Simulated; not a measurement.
**CrN under changes of volume**

One of the cells (10.646 Å³/atom); the others are scaled copies at fixed shape and fractional positions:

```
CELL_PARAMETERS angstrom
0.00000 2.19986 2.19986
2.19986 0.00000 2.19986
2.19986 2.19986 0.00000
ATOMIC_POSITIONS crystal
Cr 0.75000 0.75000 0.75000
N 0.00000 0.00000 0.00000
```

The cell comes from a database or a generator and needn't be the stable form of this composition.

- Program: an electronic-structure code
- Functional: r2SCAN
- Potentials or basis: built-in PAW
- Cutoff: 500 eV (not typed: the program's choice for these potentials)
- k mesh: 10 × 10 × 10
- Occupations: fermi-dirac, width 0.05 eV
- Spin: collinear spin, ferromagnetic start
- Starting moments: [3.0, 0.0] μB

| volume (Å³/atom) | energy over the lowest point (meV/atom) | pressure (GPa) | moment (μB per cell) |
| --- | --- | --- | --- |
| 10.007 | ? | ? | ? |
| 10.220 | 8.86 | 8.2 | 2.07 |
| 10.433 | 1.29 | 3.2 | 2.10 |
| 10.646 | 0.00 | -1.3 | 2.14 |
| 10.859 | 4.42 | -5.4 | 2.17 |
| 11.072 | 14.10 | -9.0 | 2.20 |
| 11.285 | 28.23 | -12.3 | 2.24 |

Problem. What does the run at 10.007 Å³/atom give?

Solution. Energy over the lowest point 23.62 meV/atom; pressure 14.0 GPa; moment 2.05 μB per cell.

Worked out: A Birch-Murnaghan fit of order 3 (a polynomial in V^(-2/3)) to the other rows has its minimum at 10.58 Å³/atom with B0 = V·E''(V) = 220 GPa and B' = 4.3. It gives 23.55 meV/atom at 10.007 Å³/atom, against the run's 23.62, and -dE/dV = 13.9 GPa, against 14.0. A straight line through the other rows of the moment, of slope 0.158 μB per Å³/atom, extrapolates to 2.04 μB, against the run's 2.05.

Energies are extrapolated to zero smearing.

Caveats: the magnetic or orbital state may not be the lowest; a cell with one magnetic atom can't hold antiferromagnetic order, which such compounds often take; the PAW data sets come from PBE, with cores solved anew for the run's functional, which leaves a small shift of forces and pressure.

Cost: 7 timed runs behind this (r2SCAN single point; inputs of 2 atoms) took 8.3 to 11 s of wall time each (median 9.3 s), on one thread of Intel Xeon at 2.3 GHz. Launch command: `dft run input.yaml --threads 1 --pin off --max-ram 3584MiB --backend cpu --events-out ev --progress --plain --runs-dir out`. The hosts were shared, so the times are rough. The program was a development build.
